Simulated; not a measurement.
Crystal: TiSe2.

```
Se Ti
1.0
     3.53600    0.00000    0.00000
    -1.76800    3.06227    0.00000
     0.00000    0.00000    6.00400
Se Ti
2 1
Direct
  0.66667 0.33333 0.74480
  0.33333 0.66667 0.25520
  0.00000 0.00000 0.00000
```

- Program: an electronic-structure code
- Task: relaxation of cell and atoms
- Functional: HSE03
- Potentials or basis: built-in PAW
- Cutoff: 420 eV (not typed: the program's choice for these potentials)
- k mesh: 5 × 5 × 3
- Occupations: fermi-dirac, width 0.05 eV
- Spin: no spin polarisation

At the start: volume 21.67 Å³/atom.

Problem. Where does the relaxation end?

Solution. It ends after 11 steps and the volume is 24.13 Å³/atom (+11.3 %); space group P-3m1 (No. 164, to 0.05 Å).

Step by step:
| step | energy change (eV) | largest force (eV/Å) | volume (Å³) |
| --- | --- | --- | --- |
| 1 | 0.0000 | 0.2322 | 65.01 |
| 2 | -0.0146 | 0.3975 | 69.97 |
| 3 | -0.0328 | 0.0343 | 69.71 |
| 4 | -0.0359 | 0.0192 | 70.24 |
| 5 | -0.0378 | 0.0157 | 70.98 |
| 6 | -0.0379 | 0.0003 | 71.10 |
| 7 | -0.0398 | 0.0006 | 71.10 |
| 8 | -0.0400 | 0.0031 | 71.50 |
| 9 | -0.0401 | 0.0034 | 72.05 |
| 10 | -0.0401 | 0.0027 | 72.38 |
| 11 | -0.0403 | 0.0026 | 72.38 |

Final structure:
```xyz
3
Lattice="3.5239 0.0000 0.0000 -1.7620 3.0518 0.0000 0.0000 0.0000 6.7303" Properties=species:S:1:pos:R:3 pbc="T T T"
Se    1.7620    1.0173    5.1983
Se    0.0000    2.0346    1.5320
Ti    0.0000    0.0000    0.0000
```

Caveat: the k mesh is coarse (spacing up to 0.41 Å⁻¹), so the values aren't converged, least of all with exact exchange; the plane-wave basis is chosen anew once the cell has moved, so the energies of steps on either side of that aren't comparable; the volume moved by +11 % from the deposited cell, more than functionals usually miss; the PAW data sets come from PBE, with cores solved anew for the run's functional, which leaves a small shift of forces and pressure.

Timing: the HSE03 cell relaxation behind this (3 atoms in its input) took 4.1 min of wall time on 2 threads of Arm Neoverse V1, with a peak memory of 1.3 GiB. Launch command: `dft run input.yaml --threads 2 --pin off --max-ram 5632MiB --backend cpu --events-out ev --progress --plain --runs-dir out`. The host was shared, and the program was a development build.
